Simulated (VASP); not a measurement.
# CdO (Fm-3m) in VASP: notebook

The runs below take CdO through single point, with r2SCAN, LDA.

Program: VASP 6.6.1. These are calculated values, not measurements. Logs are shortened: lines on timing, memory, paths and dates and some standing lists are left out, and cuts for length are marked.

### 1 The cell of the first run

Symmetry: Fm-3m, No. 225, cubic system. Conventional cell: a = 4.676 Å, b = 4.676 Å, c = 4.676 Å, α = 90.00°, β = 90.00°, γ = 90.00°. Within 3.1 Å of Cd (site symmetry m-3m) lie 6 O at 2.34 Å. O (site symmetry m-3m) has 6 Cd at 2.34 Å within 3.1 Å.

### 2 Single point, r2SCAN (strain hydro of -0.005)

POSCAR reads:

```
CdO
1.0
    0.0000000000      2.3377525000      2.3377525000
    2.3377525000      0.0000000000      2.3377525000
    2.3377525000      2.3377525000      0.0000000000
Cd O
1 1
Direct
    0.0000000000      0.0000000000      0.0000000000
    0.5000000000      0.5000000000      0.5000000000
```

INCAR.step1 reads:

```
ALGO = Normal ; EDIFF = 1E-4
ENCUT = 520 ; GGA = PE
ISMEAR = 0 ; LASPH = T
LCHARG = F ; LREAL = F
LWAVE = T ; NBANDS = 16
NELM = 60 ; PREC = Accurate
SIGMA = 0.01
```

INCAR.step2 reads:

```
ALGO = Normal ; EDIFF = 1E-6
ENCUT = 520 ; ISIF = 2
ISMEAR = 0 ; ISTART = 1
LASPH = T ; LCHARG = F
LMIXTAU = T ; LREAL = F
LWAVE = F ; METAGGA = R2SCAN
NBANDS = 16 ; NELM = 60
PREC = Accurate ; SIGMA = 0.01
```

KPOINTS reads:

```
k-points
0
Gamma
  10 10 10
```

Potentials or basis: VASP PAW PBE potentials, release 64 (Cd, O).

Run with:

```bash
cat potpaw_PBE.64/Cd/POTCAR potpaw_PBE.64/O/POTCAR > POTCAR
cp INCAR.step1 INCAR
mpirun -np 1 vasp_std > vasp.out
cp INCAR.step2 INCAR
mpirun -np 1 vasp_std > vasp.out
```

OUTCAR:

```text
EDIFF = 1E-6
   ENCUT = 520
   ISIF = 2
   ISMEAR = 0
   ISTART = 1
   LASPH = T
   LREAL = F
   METAGGA = R2SCAN
   NELM = 60
   PREC = Accurate

 ion  position               nearest neighbor table
   1  0.000  0.000  0.000-   2 2.34   2 2.34   2 2.34   2 2.34   2 2.34   2 2.34
   2  0.500  0.500  0.500-   1 2.34   1 2.34   1 2.34   1 2.34   1 2.34   1 2.34

  LATTYP: Found a face centered cubic cell.
 ALAT       =     4.6755050000

  Lattice vectors:

 A1 = (   0.0000000000,   2.3377525000,   2.3377525000)
 A2 = (   2.3377525000,   0.0000000000,   2.3377525000)
 A3 = (   2.3377525000,   2.3377525000,   0.0000000000)

Analysis of symmetry for initial positions (statically):
=====================================================================
 Subroutine PRICEL returns:
 Original cell was already a primitive cell.

 Routine SETGRP: Setting up the symmetry group for a
 face centered cubic supercell.

 Subroutine GETGRP returns: Found 48 space group operations
 (whereof 48 operations were pure point group operations)
 out of a pool of 48 trial point group operations.

The static configuration has the point symmetry O_h .

Analysis of symmetry for dynamics (positions and initial velocities):
=====================================================================
 Subroutine PRICEL returns:
 Original cell was already a primitive cell.

 Routine SETGRP: Setting up the symmetry group for a
 face centered cubic supercell.

 Subroutine GETGRP returns: Found 48 space group operations
 (whereof 48 operations were pure point group operations)
 out of a pool of 48 trial point group operations.

The dynamic configuration has the point symmetry O_h .

 Subroutine INISYM returns: Found 48 space group operations
 (whereof 48 operations are pure point group operations),
 and found     1 'primitive' translations

----------------------------------------------------------------------------------------

                                     Primitive cell

  volume of cell :      25.5520

  direct lattice vectors                    reciprocal lattice vectors
     0.000000000  2.337752500  2.337752500    -0.213880640  0.213880640  0.213880640
     2.337752500  0.000000000  2.337752500     0.213880640 -0.213880640  0.213880640
     2.337752500  2.337752500  0.000000000     0.213880640  0.213880640 -0.213880640

  length of vectors
     3.306081291  3.306081291  3.306081291     0.370452135  0.370452135  0.370452135

  position of ions in fractional coordinates (direct lattice)
[... 75 lines left out ...]
   LSORBIT =      F    spin-orbit coupling
   LASPH  =      T    aspherical Exc in radial PAW
   ENCUT  =  520.0 eV  38.22 Ry    6.18 a.u.   6.15  6.15  6.15*2*pi/ulx,y,z
   NELM   =     60;   NELMIN=  2; NELMDL=  0     # of ELM steps
   EDIFF  = 0.1E-05   stopping-criterion for ELM
   LREAL  =      F    real-space projection
   EDIFFG = 0.1E-04   stopping-criterion for IOM
   NSW    =      0    number of steps for IOM
   IBRION =     -1    ionic relax: 0-MD 1-quasi-New 2-CG
   NFREE  =      0    steps in history (QN), initial steepest desc. (CG)
   ISIF   =      2    stress and relaxation
   ISYM   =      2    0-nonsym 1-usesym 2-fastsym
   POTIM  = 0.5000    time-step for ionic-motion
   TEBEG  =    0.0;   TEEND  =   0.0 temperature during run
   PSTRESS=    0.0 pullay stress
   NELECT =      18.0000    total number of electrons
   NUPDOWN=      -1.0000    fix difference up-down
   EMIN   =  10.00;   EMAX   =-10.00  energy-range for DOS
   EFERMI =   0.00;   METHOD = LEGACY
   ISMEAR =     0;   SIGMA  =   0.01  broadening in eV -4-tet -1-fermi 0-gaus
   EFERMI_NEDOS =   21; number of points for ismear=-14 and -15
   IALGO  =     38    algorithm
   IMIX   =      4    mixing-type and parameters
     AMIX     =   0.40;   BMIX     =  1.00
     AMIX_MAG =   1.60;   BMIX_MAG =  1.00
  volume/ion in A,a.u.               =      12.78        86.22
  Fermi-wavevector in a.u.,A,eV,Ry     =   1.456656  2.752682 28.869495  2.121848
  Thomas-Fermi vector in A             =   2.573549
   LORBIT       =      0    0 simple, 1 ext, 2 COOP (PROOUT), +10 PAW based schemes
   METAGGA = R2SCAN    functional components
   LHFCALC =     F    Hartree Fock is set to
   AEXX    =    0.0000 exact exchange contribution
   IVDW    =     0    specifies the selected vdW correction
   LEPSILON=     F    determine dielectric tensor
   LRPA    =     F    only Hartree local field effects (RPA)
 non-spin polarized calculation
 Gauss-broadening in eV      SIGMA  =   0.01
  energy-cutoff  :      520.00
  volume of cell :       25.55
 maximum number of plane-waves:       701
 NGX is ok and might be reduce to    28
   NGX = 13   NGY = 13   NGZ = 13

 number of electron      18.0000003 magnetization

 Free energy of the ion-electron system (eV)
  ---------------------------------------------------
  ext. energy  EPLUGINS =         0.00000000
  ---------------------------------------------------
  free energy    TOTEN  =       -28.54744258 eV

  energy without entropy =      -28.54744258  energy(sigma->0) =      -28.54744258

 E-fermi :   1.9237     XC(G=0): -12.4216

 val. band max:        1.8648467141   @ k =   0.5000   0.0000   0.0000
 cond. band min:       1.9681768379   @ k =   0.0000   0.0000   0.0000
 fundamental gap:      0.1033301238
 Fermi energy:         1.9237455721

 k-point     1 :       0.0000    0.0000    0.0000
  band No.  band energies     occupation
      1     -16.5544      2.00000
      2      -5.0357      2.00000
      3      -5.0357      2.00000
      4      -5.0357      2.00000
      5      -4.7082      2.00000
      6      -4.7082      2.00000
[... 433 lines left out ...]
      3      -5.1315      2.00000
      4      -4.7420      2.00000
      5      -4.5663      2.00000
      6      -4.4275      2.00000
[... 8 lines left out ...]
     15      26.9327      0.00000
     16      27.4015      0.00000

 [... further k-points ...]
[... 5 lines left out ...]
  --------------------------------------------------------------------------------------
  -------------------------------------------------------------------------------------
  Total        0.7938074      0.7938074      0.7938074      0.0000000      0.0000000      0.0000000
  in kB       49.7737233     49.7737233     49.7737233      0.0000000      0.0000000      0.0000000
  external PRESSURE =      49.7737233 kB  Pullay stress =       0.0000000 kB

 VOLUME and BASIS-vectors are now :
 -----------------------------------------------------------------------------
  energy-cutoff  :      520.00
  volume of cell :       25.55
      direct lattice vectors                 reciprocal lattice vectors
     0.000000000  2.337752500  2.337752500    -0.213880640  0.213880640  0.213880640
     2.337752500  0.000000000  2.337752500     0.213880640 -0.213880640  0.213880640
     2.337752500  2.337752500  0.000000000     0.213880640  0.213880640 -0.213880640

 POSITION                                       TOTAL-FORCE (eV/Angst)
 -----------------------------------------------------------------------------------
      0.00000      0.00000      0.00000        -0.000000      0.000000      0.000000
      2.33775      2.33775      2.33775         0.000000     -0.000000     -0.000000
 -----------------------------------------------------------------------------------
    total drift:                                0.000000      0.000000      0.000000

  FREE ENERGIE OF THE ION-ELECTRON SYSTEM (eV)
  ---------------------------------------------------
  free  energy   TOTEN  =       -28.5474425807 eV

  energy  without entropy=      -28.5474425807  energy(sigma->0) =      -28.54744258
```

OUTCAR.step1:

```text
EDIFF = 1E-4
   ENCUT = 520
   GGA = PE
   ISMEAR = 0
   LASPH = T
[... 677 lines left out ...]
 -----------------------------------------------------------------------------------
      0.00000      0.00000      0.00000         0.000000     -0.000000      0.000000
      2.33775      2.33775      2.33775        -0.000000      0.000000     -0.000000
 -----------------------------------------------------------------------------------
    total drift:                                0.000000      0.000000      0.000000

  FREE ENERGIE OF THE ION-ELECTRON SYSTEM (eV)
  ---------------------------------------------------
  free  energy   TOTEN  =        -7.6747668219 eV

  energy  without entropy=       -7.6747435322  energy(sigma->0) =       -7.67475518
```

OSZICAR.step1:

```text
N       E                     dE             d eps       ncg     rms          rms(c)
DAV:   1     0.112363608397E+03    0.11236E+03   -0.10473E+04  1592   0.116E+03
DAV:   2    -0.621724191547E+01   -0.11858E+03   -0.11018E+03  1712   0.285E+02
DAV:   3    -0.947356925645E+01   -0.32563E+01   -0.32511E+01  1752   0.520E+01
DAV:   4    -0.948148707775E+01   -0.79178E-02   -0.79177E-02  1928   0.247E+00
DAV:   5    -0.948150850233E+01   -0.21425E-04   -0.21424E-04  1800   0.116E-01    0.108E+01
DAV:   6    -0.772273302146E+01    0.17588E+01   -0.47484E+00  1960   0.376E+01    0.954E+00
DAV:   7    -0.769408249520E+01    0.28651E-01   -0.70193E-01  1640   0.795E+00    0.490E+00
DAV:   8    -0.767814974418E+01    0.15933E-01   -0.92256E-02  1560   0.271E+00    0.748E-01
DAV:   9    -0.767463317158E+01    0.35166E-02   -0.80580E-03  1880   0.967E-01    0.105E-01
DAV:  10    -0.767473471914E+01   -0.10155E-03   -0.72212E-04  1600   0.289E-01    0.400E-02
DAV:  11    -0.767476682190E+01   -0.32103E-04   -0.56248E-05   928   0.739E-02
   1 F= -.76747668E+01 E0= -.76747552E+01  d E =-.232897E-04
```

It took 41 s on 1 thread of Intel Xeon 6975P-C (Granite Rapids), shared host; peak memory 0.17 GiB.

Results:

| Property | Result |
| --- | --- |
| Free energy | -28.5474 eV |
| Pressure | 5.0 GPa |
| Band gap on the k mesh | 0.10 eV (least direct gap 1.52 eV) |

Caveat: the cell differs from its parent crystal (strain hydro of -0.005); the cell stands under pressure; the PAW data sets were made with another functional, which shifts forces and pressure a little. A k mesh can miss the band edges.

### 3 Single point, LDA, non-collinear spin, zero start, spin-orbit coupling

This run uses another cell than the first one, of 12.97 Å³/atom.

INCAR reads:

```
  PREC = Accurate
  ENCUT = 520
  EDIFF = 1E-6
  ISMEAR = -1
  SIGMA = 0.025
  LREAL = False
  LASPH = True
  NELM = 150
  ALGO = Normal
  ISIF = 2
  LWAVE = False
  LCHARG = True
  LNONCOLLINEAR = True
  MAGMOM = 0 0 0 0 0 0
  LORBIT = 11
  LSORBIT = True
  GGA_COMPAT = False
  LORBMOM = True
  LVHAR = True
  NBANDS = 30
```

KPOINTS reads:

```
regular mesh
0
Gamma
  16 16 16
```

POSCAR reads:

```
CdO
1.0
    0.0000000000      2.3495000000      2.3495000000
    2.3495000000      0.0000000000      2.3495000000
    2.3495000000      2.3495000000      0.0000000000
Cd O
1 1
Direct
    0.0000000000      0.0000000000      0.0000000000
    0.5000000000      0.5000000000      0.5000000000
```

Potentials or basis: VASP PAW LDA potentials, release 64 (Cd, O).

Run with:

```bash
cat potpaw_LDA.64/Cd/POTCAR potpaw_LDA.64/O/POTCAR > POTCAR
mpirun -np 1 vasp_ncl > vasp.out
```

It took 1.9 min on 1 thread of Intel Xeon 6975P-C (Granite Rapids), shared host; peak memory 0.32 GiB.

Results (log left out):

* Free energy: -9.3572 eV
* Pressure: -4.4 GPa
* Net moment: 0.00 μB per cell
* Valence electrons inside the program's atomic spheres: Cd 10.25; O 4.89

Moments on the atoms (μB; x, y, z):
```
Cd  0.00 0.00 0.00
O   0.00 0.00 0.00
```

Caveat: the cell stands under tension.
